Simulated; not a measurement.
# Varying the input for LiHF₂

All trials start from this input:

```yaml
crystal:
  lattice:
    - [1.4669835874, 0.8469633691, 4.3666887241]
    - [-1.4669835874, 0.8469633691, 4.3666887241]
    - [0.0, -1.6939267382, 4.3666887241]
  atoms:
    - { symbol: Li, position: [0.0, 0.0, 0.0] }
    - { symbol: H, position: [0.5, 0.5, 0.5] }
    - { symbol: F, position: [0.41330188, 0.41330188, 0.41330188] }
    - { symbol: F, position: [0.58669812, 0.58669812, 0.58669812] }
basis:
  ecutwfc: 420
kpoints:
  mp_grid: { grid: [6, 6, 6] }
hamiltonian:
  xc: pbe
scf:
  occupations: { method: gaussian, width: 0.1 }
output:
  forces: true
  stress: true
  eigenvalues: true
```

Command:

```bash
dft run input.yaml --threads 1 --pin off --max-ram 1331MiB --backend cpu --events-out ev --progress --plain --runs-dir out
```

The run converges in 6 SCF iterations on 32 irreducible k-points: pressure 4.69 GPa, largest force 0.053 eV/Å, gap on the sampled k-points 8.46 eV.

Settings here are deliberately varied, not converged. Each trial's input is given as a difference from the reference's; energies are extrapolated to zero smearing where there is one, and pressure is positive in compression.

Trial 1 (volume scaled):

```diff
 crystal:
   lattice:
-    - [1.4669835874, 0.8469633691, 4.3666887241]
-    - [-1.4669835874, 0.8469633691, 4.3666887241]
-    - [0.0, -1.6939267382, 4.3666887241]
+    - [1.4416084717, 0.8323130392, 4.2911560238]
+    - [-1.4416084717, 0.8323130392, 4.2911560238]
+    - [0.0, -1.6646260784, 4.2911560238]
 kpoints:
-  mp_grid: { grid: [6, 6, 6] }
+  mp_grid: { kspacing: 0.8 }
 scf:
+  mixing: { preconditioner: none }
+  max_iter: 60
 output:
+  dos: { method: smearing }
+magnetization:
+  spin_polarized: true
+  initial_magnetization: 6.0
+  spin_locking: { lock_magnetization: hard }
```

What happens?

The run converges in 10 SCF iterations on 13 irreducible k-points: energy 11.08 eV per atom above the reference, pressure 129 GPa, largest force 5.750 eV/Å, cell moment 6.00 μB. It warns that the SCF threshold is loose for the stress.

Trial 2:

```diff
 basis:
-  ecutwfc: 420
+  ecutwfc: 450
 hamiltonian:
+  hubbard: { sites: [{ species: F, l: p, u_eff: 3.0 }] }
```

What does the program give?

The run converges in 7 SCF iterations on 32 irreducible k-points: pressure 3.61 GPa, largest force 0.187 eV/Å, gap on the sampled k-points 9.74 eV. Under a U the state reached may not be the lowest.

Trial 3:

```diff
 basis:
-  ecutwfc: 420
+  ecutwfc: 270
+relax:
+  adjacent_minimum: "off"
+  f_tol: 0.01
+  max_steps: 30
```

What does the program give?

The relaxation ends after 4 steps and 17 SCF iterations, 1.10 meV per atom in free energy under its start, at 8.14 Å³/atom: energy 848 meV per atom above the reference, pressure 2.71 GPa, largest force 0.005 eV/Å, gap on the sampled k-points 8.38 eV. It warns that the cutoff lies under the recommended one, 420 eV for these potentials; that the SCF threshold is loose for the stress.

Wall time of the runs with 4 atoms in the input: PBE single point (2 runs), 4.8 to 7.9 s each; PBE+U single point, 7.4 s; PBE relaxation, 13 s. They ran on one thread (processor not recorded). The times give a sense of scale, and aren't a controlled comparison. The program was a development build.
